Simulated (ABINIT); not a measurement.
# Nb (Im-3m) in ABINIT: settings compared

Aim: see how the results for Nb move with the level of theory and the settings. Levels: PBE+D3(BJ), revPBE+D3, PBEsol+D3. Tasks: equation of state.

Program: ABINIT 10.8.3 (patched build). These are calculated values, not measurements. Logs are shortened: lines on timing, memory, paths and dates and some standing lists are left out, and cuts for length are marked. The log counts tension as positive stress, the text compression.

**Measured values to compare with.**

From “Pressure effects on the electronic structure and superconductivity of (TaNb)0.67(HfZrTi)0.33 high entropy alloy”, 2019, arxiv:1910.08312, for a bulk crystal of Nb: bulk modulus 169 GPa.

How close the calculation comes is told below.

## 1. The crystal as given

It takes space group Im-3m (No. 229, cubic). The conventional cell has a = 3.328 Å, b = 3.328 Å, c = 3.328 Å, α = 90.00°, β = 90.00°, γ = 90.00°. Nb (site symmetry m-3m) has 8 Nb at 2.88 Å as nearest neighbours.

## 2. Equation of state, PBE+D3(BJ)

File run.abi:

```
ndtset 7
getwfk -1
scalecart1 3*0.9795861087
scalecart2 3*0.9864848297
scalecart3 3*0.9932883884
scalecart4 3*1.0000000000
scalecart5 3*1.0066227096
scalecart6 3*1.0131594038
scalecart7 3*1.0196128224

pp_dirpath "./"
pseudos "Nb.GGA_PBE-JTH.xml"

acell 3*1.0
rprim
    -3.1444097851     3.1444097851     3.1444097851
     3.1444097851    -3.1444097851     3.1444097851
     3.1444097851     3.1444097851    -3.1444097851
ntypat 1
znucl 41
natom 1
typat 1
xred
     0.0000000000     0.0000000000     0.0000000000

ecut 15.0
pawecutdg 30.0

kptopt 1
ngkpt 11 11 11
nshiftk 1
shiftk 0.0 0.0 0.0

ixc 11
vdw_xc 7

nband 11
occopt 3
tsmear 0.00183747

nstep 100
tolvrs 1.0e-9

iomode 3
prtwf 1
prtden 0
prteig 0
prtebands 0
enunit 2
```

Potentials or basis: JTH PAW PBE v2.0.

Started as:

```
$ abinit run.abi > log 2>&1
```

run.abo:

```text
.Version 10.8.3 of ABINIT
 DATASET    1 : space group Im -3 m (#229); Bravais cI (body-center cubic)
================================================================================
 Values of the parameters that define the memory need for DATASET  1.
     intxc =       0    ionmov =       0      iscf =      17    lmnmax =      18
     lnmax =       6     mgfft =      20  mpssoang =       3    mqgrid =    3001
     natom =       1  nloc_mem =       2    nspden =       1   nspinor =       1
    nsppol =       1      nsym =      48    n1xccc =       1    ntypat =       1
    occopt =       3   xclevel =       2
       mpw =         335          nfft =        8000          nkpt =          56
 PAW method is used; the additional fine FFT grid is defined by:
   mgfftf=        30    nfftf =     27000
================================================================================
================================================================================

 DATASET    2 : space group Im -3 m (#229); Bravais cI (body-center cubic)
================================================================================
 Values of the parameters that define the memory need for DATASET  2.
     intxc =       0    ionmov =       0      iscf =      17    lmnmax =      18
     lnmax =       6     mgfft =      20  mpssoang =       3    mqgrid =    3001
     natom =       1  nloc_mem =       2    nspden =       1   nspinor =       1
    nsppol =       1      nsym =      48    n1xccc =       1    ntypat =       1
    occopt =       3   xclevel =       2
       mpw =         342          nfft =        8000          nkpt =          56
 PAW method is used; the additional fine FFT grid is defined by:
   mgfftf=        30    nfftf =     27000
================================================================================
================================================================================
[... 57 lines left out ...]
 DATASET    7 : space group Im -3 m (#229); Bravais cI (body-center cubic)
================================================================================
 Values of the parameters that define the memory need for DATASET  7.
     intxc =       0    ionmov =       0      iscf =      17    lmnmax =      18
     lnmax =       6     mgfft =      20  mpssoang =       3    mqgrid =    3001
     natom =       1  nloc_mem =       2    nspden =       1   nspinor =       1
    nsppol =       1      nsym =      48    n1xccc =       1    ntypat =       1
    occopt =       3   xclevel =       2
       mpw =         374          nfft =        8000          nkpt =          56
 PAW method is used; the additional fine FFT grid is defined by:
   mgfftf=        30    nfftf =     27000
================================================================================
================================================================================

--------------------------------------------------------------------------------
------------- Echo of variables that govern the present computation ------------
--------------------------------------------------------------------------------
 -outvars: echo values of preprocessed input variables --------
            acell      1.0000000000E+00  1.0000000000E+00  1.0000000000E+00 Bohr
              amu      9.29063800E+01
             ecut      1.50000000E+01 Hartree
           enunit           2
           getwfk          -1
                       outvar_i_n : Printing only first  50 k-points.
              ixc          11
           jdtset        1    2    3    4    5    6    7
                       outvar_i_n : Printing only first  50 k-points.
         kptrlatt       11    0    0      0   11    0      0    0   11
          kptrlen1     5.86860757E+01
          kptrlen2     5.90993715E+01
          kptrlen3     5.95069663E+01
          kptrlen4     5.99090526E+01
          kptrlen5     6.03058128E+01
          kptrlen6     6.06974200E+01
          kptrlen7     6.10840382E+01
            natom           1
            nband          11
           ndtset           7
            ngfft          20      20      20
          ngfftdg          30      30      30
             nkpt          56
            nstep         100
             nsym          48
           ntypat           1
                       prtocc : prtvol=0, do not print more k-points.
           occopt           3
        pawecutdg      3.00000000E+01 Hartree
         pawxcdev           0
           prtden           0
        prtebands           0
           prteig           0
            rprim1    -3.0802201455E+00  3.0802201455E+00  3.0802201455E+00
                       3.0802201455E+00 -3.0802201455E+00  3.0802201455E+00
                       3.0802201455E+00  3.0802201455E+00 -3.0802201455E+00
            rprim2    -3.1019125514E+00  3.1019125514E+00  3.1019125514E+00
                       3.1019125514E+00 -3.1019125514E+00  3.1019125514E+00
                       3.1019125514E+00  3.1019125514E+00 -3.1019125514E+00
            rprim3    -3.1233057279E+00  3.1233057279E+00  3.1233057279E+00
                       3.1233057279E+00 -3.1233057279E+00  3.1233057279E+00
                       3.1233057279E+00  3.1233057279E+00 -3.1233057279E+00
            rprim4    -3.1444097851E+00  3.1444097851E+00  3.1444097851E+00
                       3.1444097851E+00 -3.1444097851E+00  3.1444097851E+00
                       3.1444097851E+00  3.1444097851E+00 -3.1444097851E+00
            rprim5    -3.1652342980E+00  3.1652342980E+00  3.1652342980E+00
                       3.1652342980E+00 -3.1652342980E+00  3.1652342980E+00
                       3.1652342980E+00  3.1652342980E+00 -3.1652342980E+00
            rprim6    -3.1857883432E+00  3.1857883432E+00  3.1857883432E+00
                       3.1857883432E+00 -3.1857883432E+00  3.1857883432E+00
                       3.1857883432E+00  3.1857883432E+00 -3.1857883432E+00
            rprim7    -3.2060805358E+00  3.2060805358E+00  3.2060805358E+00
                       3.2060805358E+00 -3.2060805358E+00  3.2060805358E+00
                       3.2060805358E+00  3.2060805358E+00 -3.2060805358E+00
          spgroup         229
           tolvrs      1.00000000E-09
           tsmear      1.83747000E-03 Hartree
            typat      1
           useylm           1
           vdw_xc           7
                       outvars : Printing only first  50 k-points.
            znucl       41.00000

================================================================================

 chkinp: Checking input parameters for consistency, jdtset=   1.

 chkinp: Checking input parameters for consistency, jdtset=   2.

 chkinp: Checking input parameters for consistency, jdtset=   3.

 chkinp: Checking input parameters for consistency, jdtset=   4.

 chkinp: Checking input parameters for consistency, jdtset=   5.

 chkinp: Checking input parameters for consistency, jdtset=   6.

 chkinp: Checking input parameters for consistency, jdtset=   7.

================================================================================
== DATASET  1 ==================================================================
[... 22 lines left out ...]
 getcut: wavevector=  0.0000  0.0000  0.0000  ngfft=  20  20  20
         ecut(hartree)=     15.000   => boxcut(ratio)=   2.15556

 Fine grid specifications (used for densities):

 getcut: wavevector=  0.0000  0.0000  0.0000  ngfft=  30  30  30
         ecut(hartree)=     30.000   => boxcut(ratio)=   2.28062

 getcut : COMMENT -
  Note that boxcut > 2.2 ; recall that boxcut=Gcut(box)/Gcut(sphere) = 2
  is sufficient for exact treatment of convolution.
  Such a large boxcut is a waste : you could raise ecut
  e.g. ecut=   39.009241 Hartrees makes boxcut=2

--- Pseudopotential description ------------------------------------------------
- pspini: atom type   1  psp file is ./Nb.GGA_PBE-JTH.xml
 Pseudopotential format is: paw10
 basis_size (lnmax)=  6 (lmn_size= 18), orbitals=   0   0   1   1   2   2
 Spheres core radius: rc_sph= 2.22094190
 Shapefunction is BESSEL type: shapef(r,l)=aa(1,l)*jl(q(1,l)*r)+aa(2,l)*jl(q(2,l)*r)
 Radius for shape functions =  1.90969629
 Compensation charge density is not taken into account in XC energy/potential

   2.03574856E+02                                ecore*ucvol(ha*bohr**3)
--------------------------------------------------------------------------------

[... 7 lines left out ...]

     iter   Etot(hartree)      deltaE(h)  residm     nres2
 ETOT  1  -57.476670473492    -5.748E+01 7.976E-01 4.378E+00
 ETOT  2  -57.557373138621    -8.070E-02 3.135E-02 5.329E-01
 ETOT  3  -57.557187294222     1.858E-04 5.014E-03 1.197E-01
 ETOT  4  -57.557268807154    -8.151E-05 2.733E-03 7.012E-04
 ETOT  5  -57.557269666352    -8.592E-07 3.050E-03 8.687E-05
 ETOT  6  -57.557269869542    -2.032E-07 1.134E-03 1.824E-06
 ETOT  7  -57.557269879571    -1.003E-08 4.223E-04 2.452E-08
 ETOT  8  -57.557269879710    -1.397E-10 2.303E-04 7.699E-09
 ETOT  9  -57.557269879726    -1.558E-11 9.818E-05 2.011E-10
[... 1241 lines left out ...]
--- !EnergyTermsWithPAWCore
iteration_state     : {dtset: 7, }
comment             : 'Components of total free energy, including PAW core contributions'
Total energy        : -3.82000778375076E+03
Total energy DC     : -3.82000775271226E+03
Total energy (eV)   : -1.03947707266296E+05
Total energy DC (eV): -1.03947706421695E+05
...

 Cartesian components of stress tensor (hartree/bohr^3)
  sigma(1 1)=  6.00224319E-04  sigma(3 2)=  0.00000000E+00
  sigma(2 2)=  6.00224319E-04  sigma(3 1)=  0.00000000E+00
  sigma(3 3)=  6.00224319E-04  sigma(2 1)=  0.00000000E+00

-Cartesian components of stress tensor (GPa)         [Pressure= -1.7659E+01 GPa]
- sigma(1 1)=  1.76592092E+01  sigma(3 2)=  0.00000000E+00
- sigma(2 2)=  1.76592092E+01  sigma(3 1)=  0.00000000E+00
- sigma(3 3)=  1.76592092E+01  sigma(2 1)=  0.00000000E+00

== END DATASET(S) ==============================================================
================================================================================

 -outvars: echo values of variables after computation  --------
            acell      1.0000000000E+00  1.0000000000E+00  1.0000000000E+00 Bohr
           etotal1    -5.7557269880E+01
           etotal2    -5.7557274047E+01
           etotal3    -5.7556959499E+01
           etotal4    -5.7556374172E+01
           etotal5    -5.7555527271E+01
           etotal6    -5.7554445252E+01
           etotal7    -5.7553152729E+01
            fcart1    -0.0000000000E+00 -0.0000000000E+00 -0.0000000000E+00
            fcart2    -0.0000000000E+00 -0.0000000000E+00 -0.0000000000E+00
            fcart3    -0.0000000000E+00 -0.0000000000E+00 -0.0000000000E+00
            fcart4    -0.0000000000E+00 -0.0000000000E+00 -0.0000000000E+00
            fcart5    -0.0000000000E+00 -0.0000000000E+00 -0.0000000000E+00
            fcart6    -0.0000000000E+00 -0.0000000000E+00 -0.0000000000E+00
            fcart7    -0.0000000000E+00 -0.0000000000E+00 -0.0000000000E+00
            rprim1    -3.0802201455E+00  3.0802201455E+00  3.0802201455E+00
                       3.0802201455E+00 -3.0802201455E+00  3.0802201455E+00
                       3.0802201455E+00  3.0802201455E+00 -3.0802201455E+00
            rprim2    -3.1019125514E+00  3.1019125514E+00  3.1019125514E+00
                       3.1019125514E+00 -3.1019125514E+00  3.1019125514E+00
                       3.1019125514E+00  3.1019125514E+00 -3.1019125514E+00
            rprim3    -3.1233057279E+00  3.1233057279E+00  3.1233057279E+00
                       3.1233057279E+00 -3.1233057279E+00  3.1233057279E+00
                       3.1233057279E+00  3.1233057279E+00 -3.1233057279E+00
            rprim4    -3.1444097851E+00  3.1444097851E+00  3.1444097851E+00
                       3.1444097851E+00 -3.1444097851E+00  3.1444097851E+00
                       3.1444097851E+00  3.1444097851E+00 -3.1444097851E+00
            rprim5    -3.1652342980E+00  3.1652342980E+00  3.1652342980E+00
                       3.1652342980E+00 -3.1652342980E+00  3.1652342980E+00
                       3.1652342980E+00  3.1652342980E+00 -3.1652342980E+00
            rprim6    -3.1857883432E+00  3.1857883432E+00  3.1857883432E+00
                       3.1857883432E+00 -3.1857883432E+00  3.1857883432E+00
                       3.1857883432E+00  3.1857883432E+00 -3.1857883432E+00
            rprim7    -3.2060805358E+00  3.2060805358E+00  3.2060805358E+00
                       3.2060805358E+00 -3.2060805358E+00  3.2060805358E+00
                       3.2060805358E+00  3.2060805358E+00 -3.2060805358E+00
           strten1    -1.4479387395E-05 -1.4479387395E-05 -1.4479387395E-05
                       0.0000000000E+00  0.0000000000E+00  0.0000000000E+00
           strten2     1.1080923206E-04  1.1080923206E-04  1.1080923206E-04
                       0.0000000000E+00  0.0000000000E+00  0.0000000000E+00
           strten3     2.2731340276E-04  2.2731340276E-04  2.2731340276E-04
                       0.0000000000E+00  0.0000000000E+00  0.0000000000E+00
           strten4     3.3382592522E-04  3.3382592522E-04  3.3382592522E-04
                       0.0000000000E+00  0.0000000000E+00  0.0000000000E+00
           strten5     4.3138216816E-04  4.3138216816E-04  4.3138216816E-04
                       0.0000000000E+00  0.0000000000E+00  0.0000000000E+00
           strten6     5.2007739636E-04  5.2007739636E-04  5.2007739636E-04
                       0.0000000000E+00  0.0000000000E+00  0.0000000000E+00
           strten7     6.0022431921E-04  6.0022431921E-04  6.0022431921E-04
                       0.0000000000E+00  0.0000000000E+00  0.0000000000E+00
 Calculation completed.
```

Wall time 67 s (1 thread of Intel Xeon Platinum 8259CL at 2.50GHz (Skylake/Cascade Lake), shared host); peak memory 0.13 GiB.

What came out:

- Equilibrium volume: 17.51 Å³/atom
- Bulk modulus: 182 GPa
- Pressure derivative of the bulk modulus: 3.5

Energy against volume, from the lowest point:
| volume (Å³/atom) | energy (meV/atom) |
| --- | --- |
| 17.322 | 0.11 |
| 17.691 | 0.00 |
| 18.060 | 8.56 |
| 18.428 | 24.49 |
| 18.797 | 47.53 |
| 19.165 | 76.98 |
| 19.534 | 112.15 |

Caveat: the cutoff is too short for stress, so the log's stress isn't used; pressures at fixed basis lie under the slope of the energies.

(Continued in part 2 of 2.)
